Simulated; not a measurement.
# MoS2 with phosphorus replacing S — gradients around a point defect

Defect: phosphorus replacing S, cell charge -1, 54 atoms; a supercell of MoS2 (space group P6_3/mmc) built from an entry of the Crystallography Open Database (COD), with the ions relaxed around the defect (PBE).

Space group P3m1 (No. 156); a = 9.5070, c = 12.3240 Å, γ = 120.00°.

| site | Wyckoff | site symmetry | x | y | z |
| --- | --- | --- | --- | --- | --- |
| Mo1 | 1a | 3m. | 0.0000 | 0.0000 | 0.2503 |
| Mo2 | 6e | 1 | 0.0001 | 0.3333 | 0.2501 |
| Mo6 | 1b | 3m. | 0.3333 | 0.6667 | 0.2501 |
| Mo8 | 1c | 3m. | 0.6667 | 0.3333 | 0.2499 |
| Mo10 | 3d | .m. | 0.1108 | 0.8892 | 0.7504 |
| Mo12 | 3d | .m. | 0.1108 | 0.5554 | 0.7503 |
| Mo14 | 3d | .m. | 0.4450 | 0.2225 | 0.7497 |
| P | 1a | 3m. | 0.0000 | 0.0000 | 0.6183 |
| S20 | 6e | 1 | 0.0001 | 0.3324 | 0.6233 |
| S24 | 1b | 3m. | 0.3333 | 0.6667 | 0.6239 |
| S26 | 1c | 3m. | 0.6667 | 0.3333 | 0.6229 |
| S28 | 3d | .m. | 0.1110 | 0.8890 | 0.1233 |
| S30 | 3d | .m. | 0.1111 | 0.5556 | 0.1233 |
| S32 | 3d | .m. | 0.4443 | 0.2222 | 0.1233 |
| S37 | 1a | 3m. | 0.0000 | 0.0000 | 0.8767 |
| S38 | 6e | 1 | 0.9989 | 0.3331 | 0.8767 |
| S42 | 1b | 3m. | 0.3333 | 0.6667 | 0.8765 |
| S44 | 1c | 3m. | 0.6667 | 0.3333 | 0.8765 |
| S46 | 3d | .m. | 0.1110 | 0.8890 | 0.3773 |
| S48 | 3d | .m. | 0.1112 | 0.5556 | 0.3769 |
| S50 | 3d | .m. | 0.4445 | 0.2223 | 0.3769 |

One atom of each set is listed.

All values are calculated (DFT, PBE, plane waves and PAW, scalar-relativistic, 420 eV cutoff, Γ-centred 3×3×2 k-points, Fermi–Dirac smearing 0.01 eV, cell charge -1), not measured.

C_Q = eQV_zz/h, which is 24.18 MHz for Q = 1 b and V_zz = 10²¹ V/m²; η = (V_xx − V_yy)/V_zz.

Moments used: Q(95Mo) = -22.00 mb; Q(33S) = -69.40 mb. A dash for C_Q marks nuclei without such a moment.

The last gradient column comes from a run on the pure host: its own cell of 6 atoms at the same lattice, PBE, 12×12×3 k-points, ions relaxed with PBE. Small differences can come from the two k-meshes.

Question: What gradients do the nuclei at and around the defect feel?

Answer: The run is not spin-polarised.

```csv
site,atoms alike,distance (Å),to the next image (Å),V_zz (10²¹ V/m²),η,C_Q (MHz),V_zz (η) in the pure host
P,1,0.00,9.51,-6.15,0.00,–,S -5.30 (0.00)
Mo10,3,2.45,8.14,-8.63,0.07,4.59,-7.62 (0.00)
S20,6,3.16,6.35,-5.31,0.13,8.91,-5.30 (0.00)
S37,1,3.18,9.14,-5.12,0.00,8.59,-5.30 (0.00)
S46,3,3.49,8.51,-5.11,0.01,8.58,-5.30 (0.00)
Mo14,3,4.01,6.79,-7.16,0.13,3.81,-7.62 (0.00)
S38,6,4.50,7.09,-4.98,0.22,8.36,-5.30 (0.00)
Mo8,1,7.12,7.12,-7.74,0.00,4.11,-7.62 (0.00)
S30,3,7.79,7.79,-5.33,0.00,8.95,-5.30 (0.00)
```

The nearest sites are listed, then the nearest (where missing) and the farthest of each element, and those where the tensor moves most: 9 of 21 sites, with |V_zz| up to 7.85 on the others.

Against the pure host, among the host's own atoms, the gradient tensor moves most on Mo10 at 2.45 Å, by 3.24 along its most changed direction (V_zz from -7.62 to -8.63); on S30, the farthest listed (7.79 Å), it moves by 0.04.

The impurity has 3 Mo at 2.45 Å.

The defect repeats with the cell of 54 atoms, so it feels its images. Mo8 and S30 lie about as near to a second image as to the first, so V_zz and η there (zeros too) aren't those beside a lone defect. The relaxation keeps the site symmetry 3m of the start, so the impurity can move only along its axis; a start off the site could end lower. A uniform background compensates the cell's charge. Without spin–orbit coupling (the program notes it for Mo) the gradients can shift by some per cent, and by up to a factor of two as the program warns.

The relaxation (4 steps) took 1.9 min of wall time (7.1 min of CPU time) and 6.1 GiB at its peak, on 4 threads of Intel Xeon 6975P-C (Granite Rapids) (x86_64; 16 cores open to the job, memory cap 8.0 GiB, no GPU), a shared host with a load of 0.2 a core.
